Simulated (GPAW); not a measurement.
Runs of GPAW 26.7.0 on MoS2. The cell holds a slab with vacuum, 3 atoms: a = 3.184 Å, b = 3.184 Å, c = 17.335 Å, α = 90.00°, β = 90.00°, γ = 120.00°. 

| task | level | potentials or basis | spin | cell | k mesh | band path | band points | spin axis theta (degrees) | spin axis phi (degrees) | soc after scf | gap on the mesh (eV) | relaxed volume (Å³/atom) | largest force (eV/Å) |
| --- | --- | --- | --- | --- | --- | --- | --- | --- | --- | --- | --- | --- | --- |
| band structure | PBEsol | PAW data sets generated in the run's folder for this functional, pw | SOC, no magnetisation | as given | 10 × 10 × 2 | GMKGALHA,LM,KH | 100 | 90 | 45 | second variation | (b) | - | 0.15 |
| relaxation of cell and atoms | PBEsol+D3(BJ) | PAW data sets generated in the run's folder for this functional, pw | off | relaxed | 7 × 7 × 2 | - | - | - | - | - | 2.16 | 48.67 | 0.01 |
| band structure | r2SCAN | GPAW PAW data sets (gpaw-data 1.2.1), pw | off | as given | 8 × 8 × 2 | GMKGALHA,LM,KH | 80 | - | - | - | 1.84 | - | 0.03 |
| relaxation of cell and atoms | PBEsol+D3(BJ)+ATM | PAW data sets generated in the run's folder for this functional, pw | off | relaxed | 7 × 7 × 2 | - | - | - | - | - | 2.16 | (a) | 0.01 |
| band structure | PBEsol | PAW data sets generated in the run's folder for this functional, pw | off | as given | 10 × 10 × 2 | GMKGALHA,LM,KH | 100 | - | - | - | 1.71 | - | 0.15 |

Alike in all rows: cutoff (eV) 600; smearing fermi-dirac 0.05 eV.

Fill in the values left out.

(a) 48.70; (b) 1.70.

Caveats: the real-space grid changes only in steps as the cell moves (some runs); spin-orbit coupling was added after a scalar SCF, so levels and gaps hold it while energy, forces, pressure and moments don't (some runs); this program's spin-orbit splittings come out too wide for heavy elements (some runs); the PAW data sets were made with another functional, which shifts forces and pressure a little (some runs).

A k mesh can miss the band edges, and rows without SOC leave out spin-orbit coupling on Mo.

Run times: 5 timed runs behind this (inputs of 3 atoms) needed 1.9 to 11 min of wall time each (median 5.3 min), on one thread of Intel Xeon 6975P-C (Granite Rapids) or Intel Xeon at 2.5 GHz (Skylake/Cascade Lake). Of these: PBEsol+D3(BJ) cell relaxation, 2 min; r2SCAN band structure, 5.3 min; PBEsol band structure (2 runs), 10 to 11 min each. The times give a sense of scale, and aren't a controlled comparison. The hosts were shared, so the times are rough.
